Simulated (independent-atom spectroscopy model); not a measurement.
Photoelectron survey of MoH₂O₄

Material: MoH₂O₄, density 3.467 g/cm³ (from a DFT-relaxed cell). Simulated survey. Each area is atoms × Dirac-Hartree-Slater cross section × dipole angular factor (unpolarised light) × TPP-2M mean free path, with flat transmission and tabulated elemental binding energies, so there are no chemical shifts. The TPP-2M gap parameter is set to 0, which shortens the paths if the solid is an insulator. Listed are full shells bound by more than 14 eV, with kinetic energy above 150 eV and area above 1 % of the strongest (a doublet is listed only if both partners pass the cuts on binding and kinetic energy, and then whole if its stronger partner passes 1 %); Auger lines and the 2s levels of N, O and F are left out, and shallow levels are bands in real solids.

Input settings:

```yaml
task: "xps"
elements: ["Mo", "H", "O"]
counts: [1, 2, 4]
density: 3.467   # g/cm^3
photon_energy: 1486.7   # eV
source_analyser_angle: 54.7   # deg
valence_electrons: 32
tpp_gap_parameter: 0.0   # eV
```

Conditions: photon energy 1486.7 eV, 54.7° between source and analyser.

| binding energy (eV) | assignment | relative intensity |
| --- | --- | --- |
| 35.5 | Mo 4p3/2 | 10.2 |
| 37.6 | Mo 4p1/2 | 5.3 |
| 63.2 | Mo 4s | 5.1 |
| 227.9 | Mo 3d5/2 | 58.9 |
| 231.1 | Mo 3d3/2 | 40.5 |
| 394.0 | Mo 3p3/2 | 57.1 |
| 411.6 | Mo 3p1/2 | 28.8 |
| 506.3 | Mo 3s | 21.0 |
| 532.0 | O 1s | 100.0 |

Task: How do the shares of the listed intensity compare with the atomic fractions?

Result: Mo: 69.4 % of the intensity, 14.3 % of the atoms; O: 30.6 % of the intensity, 57.1 % of the atoms. Subshell cross sections and mean free paths differ from peak to peak. No peak is listed for H (not excited, outside the range or under the cut).
